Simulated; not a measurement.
# Step by step: TiCd, 30 steps of 2.0 fs from 1200 K

Level of theory: DFT, PBE, all-electron LAPW, scalar-relativistic.

Command: `dft run input.yaml --threads 2 --pin off --max-ram 6144MiB --backend cpu --events-out ev --progress --plain --runs-dir out` The run took 4.7 min on 2 threads of AMD EPYC 9R45 96-Core Processor (Zen 5), with other jobs on the host, peak memory 0.63 GiB.

```yaml
crystal:
  lattice:
    - [2.904, 0.0, 0.0]
    - [0.0, 2.904, 0.0]
    - [0.0, 0.0, 8.954]
  atoms:
    - { symbol: Ti, position: [0.0, 0.5, 0.608] }
    - { symbol: Ti, position: [0.5, 0.0, 0.392] }
    - { symbol: Cd, position: [0.0, 0.5, 0.13] }
    - { symbol: Cd, position: [0.5, 0.0, 0.87] }
kpoints:
  mp_grid: { grid: [7, 7, 2] }
scf:
  occupations: { method: fermi_dirac, width: 0.08 }
hamiltonian:
  xc: pbe
  pseudopotentials: { kind: all_electron, lapw: { basis_error: 0.001 } }
output:
  forces: true
  stress: true
md:
  timestep: 2.0
  n_steps: 30
  ensemble: nvt_langevin
  temperature: 1200
  initial_velocities: maxwell_boltzmann
  seed: 629487
```

The cell comes from COD entry 1525204, which wasn't checked; take it as a given geometry.

Each frame lists Cartesian positions (Å) and forces (eV/Å). Free energies count from the first step, -350937.8349 eV.

Step 0 (t = 0.0 fs): E = 0.0 meV, T = 900 K

```
Ti    0.0000    1.4520    5.4440     0.000   0.000   0.221
Ti    1.4520    0.0000    3.5100     0.000   0.000  -0.221
Cd    0.0000    1.4520    1.1640     0.000   0.000   0.236
Cd    1.4520    0.0000    7.7900     0.000   0.000  -0.236
```

Step 1 (t = 2.0 fs): E = +2.2 meV, T = 1038 K

```
Ti    0.0080    1.4524    5.4378    -0.060   0.028   0.240
Ti    1.4403    0.0135    3.5020     0.067  -0.047  -0.189
Cd    0.0076    1.4507    1.1646    -0.027   0.016   0.225
Cd    1.4458   -0.0018    7.7955     0.021   0.003  -0.276
```

Step 2 (t = 4.0 fs): E = +7.0 meV, T = 1102 K

```
Ti    0.0146    1.4529    5.4303    -0.111   0.061   0.261
Ti    1.4304    0.0287    3.4929     0.126  -0.100  -0.155
Cd    0.0169    1.4501    1.1654    -0.057   0.033   0.208
Cd    1.4387   -0.0025    7.8002     0.042   0.005  -0.314
```

Step 3 (t = 6.0 fs): E = +14.1 meV, T = 1221 K

```
Ti    0.0203    1.4534    5.4217    -0.154   0.095   0.290
Ti    1.4224    0.0441    3.4839     0.182  -0.153  -0.126
Cd    0.0284    1.4508    1.1666    -0.090   0.050   0.185
Cd    1.4316   -0.0033    7.8037     0.063   0.008  -0.349
```

Step 4 (t = 8.0 fs): E = +22.8 meV, T = 991 K

```
Ti    0.0252    1.4534    5.4136    -0.191   0.129   0.319
Ti    1.4159    0.0588    3.4757     0.232  -0.204  -0.097
Cd    0.0404    1.4531    1.1692    -0.123   0.064   0.155
Cd    1.4248   -0.0038    7.8069     0.082   0.011  -0.378
```

Step 5 (t = 10.0 fs): E = +31.9 meV, T = 834 K

```
Ti    0.0310    1.4530    5.4066    -0.223   0.164   0.338
Ti    1.4116    0.0731    3.4671     0.275  -0.257  -0.057
Cd    0.0502    1.4550    1.1733    -0.150   0.080   0.113
Cd    1.4188   -0.0043    7.8083     0.099   0.013  -0.394
```

Step 6 (t = 12.0 fs): E = +41.7 meV, T = 694 K

```
Ti    0.0379    1.4541    5.4009    -0.258   0.189   0.352
Ti    1.4075    0.0863    3.4598     0.320  -0.304  -0.017
Cd    0.0590    1.4556    1.1781    -0.176   0.097   0.068
Cd    1.4137   -0.0057    7.8091     0.114   0.017  -0.402
```

Step 7 (t = 14.0 fs): E = +52.3 meV, T = 577 K

```
Ti    0.0452    1.4573    5.3960    -0.293   0.203   0.373
Ti    1.4036    0.0969    3.4552     0.365  -0.339   0.007
Cd    0.0679    1.4554    1.1827    -0.200   0.113   0.030
Cd    1.4097   -0.0077    7.8103     0.128   0.023  -0.410
```

Step 8 (t = 16.0 fs): E = +62.5 meV, T = 579 K

```
Ti    0.0539    1.4623    5.3933    -0.331   0.208   0.392
Ti    1.4007    0.1060    3.4531     0.410  -0.364   0.021
Cd    0.0765    1.4555    1.1866    -0.222   0.126   0.004
Cd    1.4056   -0.0089    7.8124     0.144   0.030  -0.417
```

Step 9 (t = 18.0 fs): E = +72.7 meV, T = 598 K

```
Ti    0.0646    1.4687    5.3939    -0.371   0.203   0.385
Ti    1.3985    0.1134    3.4505     0.455  -0.376   0.054
Cd    0.0851    1.4563    1.1889    -0.244   0.136  -0.008
Cd    1.4024   -0.0090    7.8166     0.161   0.037  -0.432
```

Step 10 (t = 20.0 fs): E = +82.7 meV, T = 597 K

```
Ti    0.0768    1.4767    5.3963    -0.412   0.192   0.360
Ti    1.3964    0.1199    3.4469     0.501  -0.381   0.102
Cd    0.0933    1.4575    1.1904    -0.265   0.146  -0.017
Cd    1.4014   -0.0081    7.8209     0.176   0.044  -0.445
```

Step 11 (t = 22.0 fs): E = +93.1 meV, T = 598 K

```
Ti    0.0896    1.4855    5.3991    -0.456   0.179   0.334
Ti    1.3941    0.1266    3.4438     0.548  -0.383   0.146
Cd    0.1007    1.4603    1.1916    -0.284   0.153  -0.026
Cd    1.4007   -0.0065    7.8242     0.192   0.051  -0.453
```

Step 12 (t = 24.0 fs): E = +104.1 meV, T = 546 K

```
Ti    0.1021    1.4939    5.4003    -0.498   0.165   0.314
Ti    1.3914    0.1317    3.4398     0.595  -0.378   0.186
Cd    0.1076    1.4643    1.1923    -0.303   0.156  -0.035
Cd    1.4001   -0.0041    7.8273     0.206   0.058  -0.465
```

Step 13 (t = 26.0 fs): E = +117.1 meV, T = 528 K

```
Ti    0.1137    1.5016    5.3985    -0.539   0.154   0.317
Ti    1.3886    0.1366    3.4359     0.643  -0.375   0.209
Cd    0.1144    1.4685    1.1930    -0.323   0.158  -0.044
Cd    1.3987   -0.0019    7.8306     0.219   0.063  -0.482
```

Step 14 (t = 28.0 fs): E = +129.2 meV, T = 490 K

```
Ti    0.1232    1.5090    5.3968    -0.573   0.149   0.334
Ti    1.3874    0.1432    3.4350     0.679  -0.379   0.207
Cd    0.1213    1.4728    1.1928    -0.339   0.161  -0.039
Cd    1.3957    0.0000    7.8343     0.233   0.070  -0.502
```

Step 15 (t = 30.0 fs): E = +139.5 meV, T = 558 K

```
Ti    0.1330    1.5186    5.3958    -0.606   0.138   0.346
Ti    1.3875    0.1498    3.4351     0.710  -0.377   0.196
Cd    0.1272    1.4771    1.1911    -0.351   0.163  -0.023
Cd    1.3932    0.0031    7.8371     0.247   0.076  -0.519
```

Step 16 (t = 32.0 fs): E = +149.2 meV, T = 582 K

```
Ti    0.1440    1.5316    5.3946    -0.640   0.113   0.350
Ti    1.3875    0.1554    3.4337     0.742  -0.363   0.193
Cd    0.1327    1.4805    1.1889    -0.362   0.166  -0.014
Cd    1.3925    0.0069    7.8380     0.259   0.084  -0.528
```

Step 17 (t = 34.0 fs): E = +157.6 meV, T = 599 K

```
Ti    0.1550    1.5467    5.3945    -0.671   0.076   0.335
Ti    1.3877    0.1591    3.4309     0.771  -0.338   0.207
Cd    0.1375    1.4838    1.1870    -0.371   0.168  -0.011
Cd    1.3929    0.0102    7.8383     0.270   0.094  -0.532
```

Step 18 (t = 36.0 fs): E = +164.0 meV, T = 476 K

```
Ti    0.1644    1.5623    5.3957    -0.693   0.031   0.308
Ti    1.3886    0.1609    3.4275     0.791  -0.303   0.235
Cd    0.1416    1.4878    1.1858    -0.378   0.166  -0.011
Cd    1.3935    0.0126    7.8386     0.280   0.106  -0.532
```

Step 19 (t = 38.0 fs): E = +169.9 meV, T = 412 K

```
Ti    0.1713    1.5768    5.3964    -0.709  -0.011   0.292
Ti    1.3896    0.1627    3.4258     0.807  -0.271   0.251
Cd    0.1459    1.4923    1.1855    -0.386   0.162  -0.010
Cd    1.3936    0.0133    7.8394     0.288   0.120  -0.533
```

Step 20 (t = 40.0 fs): E = +176.8 meV, T = 425 K

```
Ti    0.1771    1.5907    5.3954    -0.728  -0.047   0.304
Ti    1.3901    0.1661    3.4269     0.825  -0.246   0.236
Cd    0.1503    1.4971    1.1855    -0.393   0.157  -0.003
Cd    1.3932    0.0128    7.8407     0.295   0.135  -0.537
```

Step 21 (t = 42.0 fs): E = +182.8 meV, T = 434 K

```
Ti    0.1815    1.6045    5.3929    -0.744  -0.079   0.328
Ti    1.3904    0.1704    3.4285     0.842  -0.221   0.208
Cd    0.1539    1.5028    1.1856    -0.398   0.152   0.002
Cd    1.3928    0.0138    7.8410     0.300   0.148  -0.538
```

Step 22 (t = 44.0 fs): E = +186.4 meV, T = 396 K

```
Ti    0.1840    1.6173    5.3892    -0.754  -0.110   0.351
Ti    1.3910    0.1731    3.4285     0.853  -0.193   0.187
Cd    0.1563    1.5095    1.1860    -0.401   0.146  -0.002
Cd    1.3920    0.0169    7.8402     0.302   0.157  -0.537
```

Step 23 (t = 46.0 fs): E = +188.8 meV, T = 478 K

```
Ti    0.1862    1.6298    5.3847    -0.757  -0.142   0.373
Ti    1.3931    0.1744    3.4270     0.856  -0.160   0.177
Cd    0.1576    1.5162    1.1871    -0.401   0.139  -0.011
Cd    1.3916    0.0218    7.8398     0.302   0.163  -0.538
```

Step 24 (t = 48.0 fs): E = +190.8 meV, T = 548 K

```
Ti    0.1894    1.6428    5.3799    -0.761  -0.175   0.392
Ti    1.3964    0.1753    3.4248     0.858  -0.124   0.168
Cd    0.1585    1.5229    1.1883    -0.399   0.132  -0.024
Cd    1.3911    0.0279    7.8388     0.303   0.166  -0.536
```

Step 25 (t = 50.0 fs): E = +191.1 meV, T = 495 K

```
Ti    0.1921    1.6544    5.3750    -0.763  -0.206   0.411
Ti    1.4001    0.1754    3.4230     0.855  -0.086   0.158
Cd    0.1582    1.5302    1.1904    -0.395   0.123  -0.044
Cd    1.3903    0.0341    7.8362     0.303   0.170  -0.525
```

Step 26 (t = 52.0 fs): E = +190.4 meV, T = 556 K

```
Ti    0.1947    1.6648    5.3694    -0.764  -0.233   0.434
Ti    1.4043    0.1758    3.4211     0.850  -0.053   0.145
Cd    0.1567    1.5377    1.1932    -0.387   0.114  -0.071
Cd    1.3893    0.0400    7.8325     0.301   0.172  -0.508
```

Step 27 (t = 54.0 fs): E = +191.1 meV, T = 485 K

```
Ti    0.1980    1.6753    5.3645    -0.769  -0.257   0.449
Ti    1.4079    0.1781    3.4185     0.848  -0.028   0.140
Cd    0.1552    1.5443    1.1960    -0.380   0.110  -0.102
Cd    1.3883    0.0459    7.8281     0.301   0.175  -0.487
```

Step 28 (t = 56.0 fs): E = +194.0 meV, T = 520 K

```
Ti    0.2033    1.6847    5.3594    -0.779  -0.274   0.460
Ti    1.4110    0.1818    3.4150     0.852  -0.013   0.144
Cd    0.1537    1.5498    1.1995    -0.374   0.110  -0.142
Cd    1.3879    0.0510    7.8229     0.301   0.177  -0.462
```

Step 29 (t = 58.0 fs):

```
Ti    0.2112    1.6950    5.3536
Ti    1.4151    0.1854    3.4103
Cd    0.1519    1.5550    1.2025
Cd    1.3881    0.0547    7.8164
```

Step 30 (t = 60.0 fs): E = +204.0 meV, T = 517 K

```
Ti    0.2198    1.7061    5.3497    -0.809  -0.322   0.454
Ti    1.4197    0.1888    3.4046     0.863   0.021   0.174
Cd    0.1517    1.5596    1.2050    -0.360   0.111  -0.229
Cd    1.3885    0.0578    7.8094     0.305   0.190  -0.399
```

Problem. Give the energy and forces of step 29.

Solution. E = +198.7 meV, T = 650 K
```
Ti    0.2112    1.6950    5.3536    -0.795  -0.296   0.468
Ti    1.4151    0.1854    3.4103     0.859   0.004   0.150
Cd    0.1519    1.5550    1.2025    -0.366   0.110  -0.185
Cd    1.3881    0.0547    7.8164     0.302   0.183  -0.432
```

Problem. What is the mean temperature over the last 16 frames?

Solution. 508 K; so short a run of so small a cell isn't equilibrated.
